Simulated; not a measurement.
# YbGe2Ru2 (I4/mmm): notebook

The runs below take YbGe2Ru2 through single point, with PBEsol.

All numbers are computed with an electronic-structure code; they aren't measurements. Logs are shortened: lines on timing, memory, paths and dates and some standing lists are left out, and cuts for length are marked.

## (1) The structure

The structure is tetragonal, space group I4/mmm (No. 139). Conventional cell: a = 4.203 Å, b = 4.203 Å, c = 9.763 Å, α = 90.00°, β = 90.00°, γ = 90.00°. Around Yb (site symmetry 4/mmm) lie 10 Ge at 3.21 to 3.66 Å and 8 Ru at 3.22 Å. Ru (site symmetry -4m2) is surrounded by 4 Ge at 2.43 Å. Ge (site symmetry 4mm) is surrounded by 4 Ru at 2.43 Å and 1 Ge at 2.44 Å.

## (2) Single point, PBEsol, collinear spin, antiferromagnetic start

Contents of input.yaml:

```yaml
crystal:
  lattice:
    - [-2.1015, 2.1015, 4.8815]
    - [2.1015, -2.1015, 4.8815]
    - [2.1015, 2.1015, -4.8815]
  atoms:
    - { symbol: Yb, position: [0.0, 0.0, 0.0], spin: 1.0 }
    - { symbol: Ru, position: [0.25, 0.75, 0.5], spin: -1.0 }
    - { symbol: Ru, position: [0.75, 0.25, 0.5], spin: 1.0 }
    - { symbol: Ge, position: [0.625, 0.625, 0.0] }
    - { symbol: Ge, position: [0.375, 0.375, 0.0] }
hamiltonian:
  xc: pbesol
  pseudopotentials: { kind: paw }
magnetization:
  spin_polarized: true
kpoints:
  mp_grid: { grid: [9, 9, 9] }
scf:
  occupations: { method: fermi_dirac, width: 0.05 }
output:
  forces: true
  stress: true
  eigenvalues: true
  write_density: true
  write_potential: true
  elf: true
  volumetric_format: npy
```

Potentials or basis: built-in PAW.

The run is started by

```
$ dft run input.yaml --threads 2 --pin off --max-ram 5632MiB --backend cpu --events-out ev --progress --plain --runs-dir out
```

The program printed:

```text
Warning: where an SCF of this run starts from atoms to list the orders of its open shells, Yb (site 0, from 0) starts with 0.44 μB on its 4f shell and 0.44 μB on its 5d shell, in the place of the 1.00 μB that the deck gives it: its open shells can hold no more by Hund's first rule. To start from spheres of the given moment, type scf.initial_density.shell_occupations: []
Warning: RAYON_NUM_THREADS=2 ignored (pool sized by the plan → 2); use --threads N
Engine: dft, aarch64-unknown-linux-gnu
Pseudopotentials: kind: paw
Pseudopotential: Yb, paw, valence charge 24, recommended cutoff 420 eV (normal), Yb.paw
Pseudopotential: Ru, paw, valence charge 16, recommended cutoff 420 eV (normal), Ru.paw
Pseudopotential: Ge, paw, valence charge 14, recommended cutoff 420 eV (normal), Ge.paw
Functional definition: PBEsol
  exchange = pbesol_x
  correlation = pbesol_c
Crystal: 5 atoms, lattice volume = 86.233 Å³
Basis set: ecut = 420 eV, 1661 PW (Γ), exchange–correlation on 80×80×80 points (8 copies of the dense FFT grid, shifted against one another)
Bands: 53, of which v1, the nominal top of the filled ones, is band 42 counted from 1 (41 counted from 0)
Symmetry: 8 space group operations
Space group: I-4m2 (ITA 119), of the structure as read, at distance tolerance 4.4e-5 Å
Magnetic group: BNS 119.315 (UNI 975), of the structure as read, at distance tolerance 4.4e-5 Å
k-points: 75 of 729 (time reversal used)
Non-local potential: Yb, projectors of the file, l = 0: 3, l = 1: 2, l = 2: 2, l = 3: 3
Non-local potential: Ru, projectors of the file, l = 0: 3, l = 1: 2, l = 2: 2, l = 3: 1
Non-local potential: Ge, projectors of the file, l = 0: 2, l = 1: 2, l = 2: 3, l = 3: 1
PAW form: soft (Blöchl's): semilocal exchange-correlation on the pseudo side does not see the compensation charge
PAW frozen core: Yb, regenerated for the run's functional, and the local potential with it (the file was generated under x = pbe(κ = 0.804, μ = 0.2195149727645171), c = pbe(β = 0.06672455060314922))
PAW frozen core: Ru, regenerated for the run's functional, and the local potential with it (the file was generated under x = pbe(κ = 0.804, μ = 0.2195149727645171), c = pbe(β = 0.06672455060314922))
PAW frozen core: Ge, regenerated for the run's functional, and the local potential with it (the file was generated under x = pbe(κ = 0.804, μ = 0.2195149727645171), c = pbe(β = 0.06672455060314922))
PAW one-centre angular grid: Yb, 590 points (default); XC on 64 Gauss nodes
PAW one-centre angular grid: Ru, 590 points (default); XC on 64 Gauss nodes
PAW one-centre angular grid: Ge, 590 points (default); XC on 64 Gauss nodes
Initial density: superposition of atomic densities (chi_scale 0.1, normalization cell)
Starting moments: Σ|m| = 3 μB on 3 of 5 sites
Initial wavefunctions: pseudopotential atomic-orbital guess
Functional: x = pbesol(κ = 0.804, μ = 0.12345679012345678), c = pbesol(β = 0.046)
SCF iter   1: F=—  HF=-33821.766562 eV  |F-HF|=—  |Δ(HF+E_count)|=         —  Δρ=4.91e-2 (↑4.91e-2 ↓4.46e-2)  dr2=5.21e0  dr2_m=6.14e-1  M=0.306 μB ∫|m|=0.560 μB  β_m=0.30  ethr=3.10e-3  ⟨swp⟩=5.8  Hψ=28203  notcnv=0  defer=14
Mixer restart at iter 1: flushing history
preconditioner: auto → Kerker (q_TF=auto, 2.716 Å⁻¹)  [metal: Δε(μ)=0.003 eV  Ē_g=15.159 eV  σ=0.050 eV  W_gap=0.02  n_scr=32 (ndim 8)  ℏωp=32.5 eV  f_vac=0.000  D(μ)=6.40/eV (n_scr^D=76)]
spin=Collinear: Kerker preconditioning applied to the charge; magnetization (m = ρ↑ − ρ↓) channel mixes plain (no charge-response kernel on spin).
SCF iter   2: F=—  HF=-33820.008440 eV  |F-HF|=—  |Δ(HF+E_count)|=    1.76e0  Δρ=3.14e-2 (↑3.14e-2 ↓2.93e-2)  dr2=1.89e0  dr2_m=3.15e-1  M=0.295 μB ∫|m|=0.500 μB  β_m=0.51  ethr=3.10e-3  ⟨swp⟩=2.9  Hψ=12362  notcnv=0  defer=568
SCF iter   3: F=—  HF=-33819.362265 eV  |F-HF|=—  |Δ(HF+E_count)|=   6.46e-1  Δρ=1.31e-2 (↑1.28e-2 ↓1.31e-2)  dr2=8.74e-1  dr2_m=2.90e-2  M=0.300 μB ∫|m|=0.384 μB  β_m=0.47  ethr=2.25e-3  ⟨swp⟩=2.9  Hψ=14367  notcnv=0  defer=568
SCF iter   4: F=—  HF=-33819.310906 eV  |F-HF|=—  |Δ(HF+E_count)|=   5.14e-2  Δρ=7.99e-3 (↑7.99e-3 ↓7.61e-3)  dr2=4.22e-1  dr2_m=1.54e-2  M=0.272 μB ∫|m|=0.335 μB  β_m=0.74  ethr=1.04e-3  ⟨swp⟩=2.9  Hψ=14736  notcnv=0  defer=568
SCF iter   5: F=—  HF=-33819.225820 eV  |F-HF|=—  |Δ(HF+E_count)|=   8.51e-2  Δρ=3.33e-3 (↑2.80e-3 ↓3.33e-3)  dr2=3.94e-2  dr2_m=1.11e-3  M=0.236 μB ∫|m|=0.265 μB  β_m=0.87  ethr=5.02e-4  ⟨swp⟩=3.2  Hψ=13352  notcnv=0  defer=516
SCF iter   6: F=—  HF=-33819.244076 eV  |F-HF|=—  |Δ(HF+E_count)|=   1.83e-2  Δρ=4.89e-3 (↑1.50e-3 ↓4.89e-3)  dr2=1.61e-2  dr2_m=6.72e-3  M=0.178 μB ∫|m|=0.207 μB  β_m=0.93  ethr=4.69e-5  ⟨swp⟩=2.0  Hψ=13930  notcnv=0  defer=516
SCF iter   7: F=—  HF=-33819.257852 eV  |F-HF|=—  |Δ(HF+E_count)|=   1.38e-2  Δρ=3.72e-3 (↑8.23e-4 ↓3.72e-3)  dr2=1.15e-2  dr2_m=3.44e-3  M=0.122 μB ∫|m|=0.146 μB  β_m=0.97  ethr=1.91e-5  ⟨swp⟩=2.0  Hψ=14211  notcnv=0  defer=516
SCF iter   8: F=—  HF=-33819.260708 eV  |F-HF|=—  |Δ(HF+E_count)|=   2.86e-3  Δρ=1.09e-3 (↑1.04e-3 ↓1.09e-3)  dr2=2.65e-4  dr2_m=8.15e-4  M=0.055 μB ∫|m|=0.067 μB  β_m=0.98  ethr=1.37e-5  ⟨swp⟩=2.6  Hψ=16634  notcnv=0  defer=546
SCF iter   9: F=—  HF=-33819.260015 eV  |F-HF|=—  |Δ(HF+E_count)|=   6.93e-4  Δρ=8.86e-4 (↑8.86e-4 ↓2.94e-4)  dr2=5.29e-4  dr2_m=1.84e-4  M=0.027 μB ∫|m|=0.033 μB  β_m=0.92  ethr=3.16e-7  ⟨swp⟩=3.0  Hψ=19769  notcnv=0  defer=546
SCF iter  10: F=—  HF=-33819.259841 eV  |F-HF|=—  |Δ(HF+E_count)|=   1.74e-4  Δρ=5.08e-4 (↑5.08e-4 ↓4.78e-4)  dr2=1.02e-3  dr2_m=3.10e-6  M=0.003 μB ∫|m|=0.006 μB  β_m=0.96  ethr=3.16e-7  ⟨swp⟩=2.0  Hψ=13440  notcnv=0  defer=546
SCF iter  11: F=—  HF=-33819.260380 eV  |F-HF|=—  |Δ(HF+E_count)|=   5.39e-4  Δρ=2.46e-4 (↑2.46e-4 ↓2.28e-4)  dr2=2.60e-4  dr2_m=1.98e-7  M=0.006 μB ∫|m|=0.007 μB  β_m=0.98  ethr=3.16e-7  ⟨swp⟩=3.0  Hψ=14806  notcnv=0  defer=546
SCF iter  12: F=—  HF=-33819.260413 eV  |F-HF|=—  |Δ(HF+E_count)|=   3.28e-5  Δρ=4.46e-5 (↑3.42e-5 ↓4.46e-5)  dr2=3.40e-6  dr2_m=8.26e-8  M=0.007 μB ∫|m|=0.008 μB  β_m=0.99  ethr=3.10e-7  ⟨swp⟩=2.1  Hψ=14038  notcnv=0  defer=546
SCF iter  13: F=—  HF=-33819.260417 eV  |F-HF|=—  |Δ(HF+E_count)|=   4.73e-6  Δρ=2.43e-5 (↑1.58e-5 ↓2.43e-5)  dr2=9.28e-7  dr2_m=1.69e-7  M=0.006 μB ∫|m|=0.007 μB  β_m=0.99  ethr=4.05e-9  ⟨swp⟩=2.4  Hψ=15207  notcnv=0  defer=544
SCF iter  14: F=—  HF=-33819.260418 eV  |F-HF|=—  |Δ(HF+E_count)|=   2.08e-7  Δρ=2.65e-5 (↑1.90e-5 ↓2.65e-5)  dr2=1.04e-6  dr2_m=3.18e-7  M=0.005 μB ∫|m|=0.005 μB  β_m=0.99  ethr=1.10e-9  ⟨swp⟩=2.1  Hψ=13891  notcnv=0  defer=544
SCF iter  15: F=—  HF=-33819.260418 eV  |F-HF|=—  |Δ(HF+E_count)|=   7.60e-8  Δρ=1.45e-5 (↑4.20e-6 ↓1.45e-5)  dr2=1.50e-7  dr2_m=5.86e-8  M=0.003 μB ∫|m|=0.004 μB  β_m=0.81  ethr=1.10e-9  ⟨swp⟩=2.0  Hψ=11287  notcnv=0  defer=544
SCF iter  16: F=—  HF=-33819.260418 eV  |F-HF|=—  |Δ(HF+E_count)|=   3.71e-8  Δρ=1.33e-5 (↑1.33e-5 ↓4.77e-6)  dr2=8.31e-8  dr2_m=6.18e-8  M=0.002 μB ∫|m|=0.002 μB  β_m=0.52  ethr=1.78e-10  ⟨swp⟩=2.7  Hψ=16163  notcnv=0  defer=544
SCF iter  17: F=—  HF=-33819.260418 eV  |F-HF|=—  |Δ(HF+E_count)|=   1.37e-8  Δρ=2.26e-6 (↑2.26e-6 ↓2.03e-6)  dr2=3.64e-8  dr2_m=2.18e-10  M=0.000 μB ∫|m|=0.000 μB  β_m=0.66  ethr=9.90e-11  ⟨swp⟩=2.5  Hψ=14994  notcnv=0  defer=544
SCF iter  18: F=—  HF=-33819.260418 eV  |F-HF|=—  |Δ(HF+E_count)|=   5.05e-9  Δρ=1.13e-6 (↑1.08e-6 ↓1.13e-6)  dr2=4.47e-9  dr2_m=1.64e-10  M=-0.000 μB ∫|m|=0.000 μB  β_m=0.73  ethr=4.33e-11  ⟨swp⟩=2.0  Hψ=13403  notcnv=0  defer=544
SCF iter  19: F=-33819.260418 eV  HF=-33819.260418 eV  |F-HF|=1.41e-8  |Δ(HF+E_count)|=   3.97e-9  Δρ=1.55e-6 (↑1.54e-6 ↓1.55e-6)  dr2=1.48e-8  dr2_m=1.62e-11  M=0.000 μB ∫|m|=0.000 μB  ethr=5.32e-12  ⟨swp⟩=14.0  Hψ=62289  notcnv=0
SCF 1 converged in 19 iterations: F = -33819.260418 eV  dr2 = 1.48e-8
WARN: the starting moments were not kept: the SCF closed with an absolute magnetisation of 7.9e-5 μB, where they sum to 3 μB in size (3 sites). That is at most 0.1 of that sum. Measured as dr2_m measures the in/out step, that magnetisation stands 1.0e-8 eV from none, at or under the dr2_threshold of 1.0e-7 eV: it is no larger than a step whose dr2_m would equal this threshold. The system may hold no moment; this SCF shows only that its start led to no more than that. To try another start: raise the starting moments (crystal.atoms[].spin, magnetization.per_species, magnetization.initial_magnetization, or on a non-collinear deck that types none of these the spinor_matrix: blocks that start its atoms; where the total moment is fixed, keep their sum and leave initial_magnetization as it is; typed ones take the place of any that the run laid by itself, positive ones on a crystal's lanthanoids without a Hubbard term where scf.initial_density.shell_occupations: [] is typed) or, if the notice of its spin-set hold's release reads "site moments contracting" or "site moments show no strong build", lengthen the hold (scf.mixing.spin_hold: { on: { confirm: 4 } }). Each may lead to a state that holds a moment. A second SCF, from the converged charge density, with the starting moments and any scf.initial_density.shell_occupations laid on it anew, would have followed, and was not run: the deck does not ask for one (magnetization.retry_lost_moments is false, the default). To let it run, set magnetization.retry_lost_moments: true and run the deck again, where that key's refused combinations let it; where memory then withholds it, that run's warning says so.
SCF converged after 19 iterations
Magnetization: 0.0001 μB (42.0000 up, 42.0000 down)
Absolute magnetization: 0.0001 μB (∫|ρ↑−ρ↓|, with the PAW one-centre terms)
Spin contamination: 0.0000 ħ² per cell (⟨S²⟩ above its minimum at these occupations)
Per-site moments (μB) at R_I (Å): [(6.536512441355543e-5, 1.3252694589592326), (4.5188640911245125e-6, 1.0024358877871118), (-1.3154669154551179e-6, 1.0024358877871118), (-1.5717706954214107e-7, 1.0024358877871118), (-1.5717706973998558e-7, 1.0024358877871118)]
Free energy (F): -33819.260418 eV
Harris-Foulkes:  -33819.260418 eV  (|F-HF|=1.41e-8)
Internal energy: -33819.206455 eV  (E = F + TS)
E sigma→0 (E₀):  -33819.233436 eV
Entropy (-TS):   -0.053963 eV (-10.793 meV/atom)
Fermi energy:    16.269861 eV
--- Per-component energies (eV) ---
  E_band       = -241.705061
  E_kinetic    = 1620.259967
  E_local      = -12511.023422  (includes V_loc(G=0)·N_el)
  E_nonlocal   = 2080.330068
  E_hartree    = 5169.095559
  E_xc         = -696.477603
  E_vxc        = -816.916675  (∫ρ·V_xc dr)
  E_paw        = -17991.519173  (= ΣΔE_a)
  E_vpaw       = -952.547726  (= ΣTr[D̂ρ^β])
  E_aug_tail   = 0.000219  (compensation charges beyond the density's cutoff)
  E_ewald      = -11493.343728
  E_core_change = 3.471658  (= ΣΔE_core)
  E_smearing   = -0.053963  (= −TS)
  E_closure    = 0.000000  (closes the sum)
  Σ components = -33819.260418   (vs F -33819.260418, Δ=0.00e0)
--- Forces (eV/Å), atoms counted from 1 ---
  atom   1  Yb     0.00000000     0.00000000     0.00000000
  atom   2  Ru     0.00000000     0.00000000    -0.00000000
  atom   3  Ru    -0.00000000     0.00000000     0.00000000
  atom   4  Ge    -0.00000000     0.00000000     0.80042488
  atom   5  Ge     0.00000000     0.00000000    -0.80042488
  max |Σ_I F_I| component: 1.11e-16 eV/Å
--- Stress (GPa, compression-positive) ---
       -1.755813       0.000000       0.000000
        0.000000      -1.755813       0.000000
        0.000000       0.000000       2.384255
  P = ⅓ Tr σ = -0.3758 GPa (-3.758 kbar)
--- Band table (eV; the first three rows and the last of 150) ---
  k-point 0 ↑: bands = ["-55.6601", "-55.6259", "-34.9474", "-25.8615", "-25.8615", "-25.6654", "-25.6654", "-25.6599", "-25.6138", "-7.8314", "-7.7520", "-7.7520", "-7.6692", "-7.6643", "-7.6543", "-7.6431", "-7.6431", "-7.6325", "-7.5962", "-7.2519", "-7.2519", "-7.1644", "5.1341", "8.3962", "10.7592", "12.4237", "12.4237", "12.8933", "14.1651", "14.8033", "14.8033", "15.3373", "15.6410", "15.9108", "15.9108", "15.9623", "15.9904", "16.0147", "16.0147", "16.2325", "16.3119", "16.3119", "16.4057", "17.0250", "17.6660", "19.6164", "19.6164", "19.8725", "20.5965", "21.6572", "23.2150", "23.7508", "23.7508"]
  k-point 1 ↑: bands = ["-55.6581", "-55.6278", "-34.9472", "-25.8648", "-25.8366", "-25.6919", "-25.6632", "-25.6569", "-25.6162", "-7.8318", "-7.7539", "-7.7499", "-7.6695", "-7.6638", "-7.6603", "-7.6447", "-7.6444", "-7.6332", "-7.5938", "-7.2560", "-7.2560", "-7.1654", "5.3151", "8.4518", "10.9604", "12.0458", "12.5440", "13.0877", "13.8582", "14.3889", "15.1823", "15.3536", "15.5590", "15.8262", "15.8655", "15.9717", "15.9865", "16.0049", "16.0099", "16.0529", "16.2057", "16.2138", "16.2501", "16.8972", "17.9570", "18.5931", "20.1588", "20.1888", "21.3405", "22.4050", "22.5370", "23.3004", "24.4010"]
  k-point 2 ↑: bands = ["-55.6530", "-55.6329", "-34.9466", "-25.8730", "-25.7732", "-25.7586", "-25.6574", "-25.6494", "-25.6225", "-7.8325", "-7.7588", "-7.7484", "-7.6699", "-7.6693", "-7.6623", "-7.6480", "-7.6478", "-7.6370", "-7.5886", "-7.2677", "-7.2665", "-7.1652", "5.7631", "8.5874", "11.0989", "11.9039", "12.8558", "13.3060", "13.4432", "13.6002", "15.1547", "15.3122", "15.5300", "15.5844", "15.6129", "15.8994", "15.9662", "15.9943", "15.9945", "16.0508", "16.0876", "16.1111", "16.1808", "16.7003", "17.9997", "18.2189", "20.5524", "21.2666", "21.7259", "21.9524", "22.5461", "23.4913", "23.7137"]
  k-point 74 ↓: bands = ["-55.6591", "-55.6269", "-34.9474", "-25.8563", "-25.8558", "-25.6719", "-25.6714", "-25.6578", "-25.6147", "-7.8309", "-7.7511", "-7.7503", "-7.6777", "-7.6562", "-7.6495", "-7.6457", "-7.6446", "-7.6408", "-7.5870", "-7.2581", "-7.2461", "-7.1873", "6.1028", "7.0745", "11.0314", "12.6216", "12.6434", "13.0214", "13.5959", "13.7911", "13.9058", "14.6442", "15.8186", "15.8507", "15.9156", "15.9887", "16.0071", "16.0225", "16.0290", "16.2609", "16.2738", "16.5680", "17.7734", "18.1802", "19.3958", "20.0661", "20.2674", "20.4339", "21.2363", "21.5630", "22.0289", "22.3729", "22.4987"]
```

Wall time 8.7 min (2 threads of Arm Neoverse N1, shared host); peak memory 0.95 GiB.

Results:

```yaml
Free_energy: -33819.2604 eV
Pressure: -0.4 GPa
Largest_force: 0.800 eV/Å
Band_gap_on_the_k_mesh: none (metal or under the smearing width)
Net_moment: 0.00 μB per cell
Absolute_moment: 0.00 μB per cell
```

Forces on the atoms (eV/Å):
```
Yb   0.000  0.000  0.000
Ru   0.000  0.000  0.000
Ru   0.000  0.000  0.000
Ge   0.000  0.000  0.800
Ge   0.000  0.000 -0.800
```

Levels at points of the mesh, in eV from the Fermi level:
Spin up:
| k point | band 38 | band 39 | band 40 | band 41 | band 42 | band 43 | band 44 | band 45 | band 46 | band 47 |
| --- | --- | --- | --- | --- | --- | --- | --- | --- | --- | --- |
| (0.00, 0.00, 0.00) | -0.26 | -0.26 | -0.04 | 0.04 | 0.04 | 0.14 | 0.76 | 1.40 | 3.35 | 3.35 |
Spin down:
```tsv
k point	band 40	band 41	band 42	band 43	band 44	band 45
(0.00, 0.00, 0.00)	-0.04	0.04	0.04	0.14	0.76	1.40
```

Caveat: spin-orbit coupling is left out, which moves the levels of the heavy elements; the cell's inner coordinates are idealised or old, which leaves forces on the atoms; without U or exact exchange the f levels are misplaced, which can close gaps and shift moments and volumes; the PAW data sets come from PBE, with cores solved anew for the run's functional, which leaves a small shift of forces and pressure; the starting moments weren't kept. The state reached can hang on the start; a lower one may exist.

[end of part 1 of 2]
